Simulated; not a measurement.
Crystal: MnIr.

```
CELL_PARAMETERS angstrom
2.72590 0.00000 0.00000
0.00000 2.72590 0.00000
0.00000 0.00000 3.64300
ATOMIC_POSITIONS crystal
Ir 0.00000 0.00000 0.00000
Mn 0.50000 0.50000 0.50000
```

Base run:

```yaml
Program: an electronic-structure code
Functional: PBE
Potentials_or_basis: built-in PAW
Cutoff: "420 eV (not typed: the program's choice for these potentials)"
k_mesh: 8 × 8 × 6
Occupations: fermi-dirac, width 0.05 eV
Spin: collinear spin, ferromagnetic start
Starting_moments: "[0.6, 4.0] μB"
Fixed_moment: 4.6 μB
```

Its results: pressure 19.4 GPa; site moments Ir +0.73; Mn +3.62 μB.

Task: The run is repeated on the same cell with these changes: fixed moment from 4.6 μB to 6.9 μB; moments at the start from [0.6, 4.0] to [0.9, 6.0]. What comes out?

Result: Pressure 59.3 GPa; site moments Ir +1.87; Mn +4.32 μB.

Caveats: the total moment is fixed, so each spin has its own Fermi level; the thresholds are loose for stress; the pressure on the cell as given is tens of GPa (some runs).

Timing: of two timed runs behind this (PBE single point; inputs of 2 atoms), the shorter took 2.5 s of wall time and the longer 3.1 s, on 2 threads of Arm Neoverse V2. The hosts were shared with other jobs. The program was a development build.
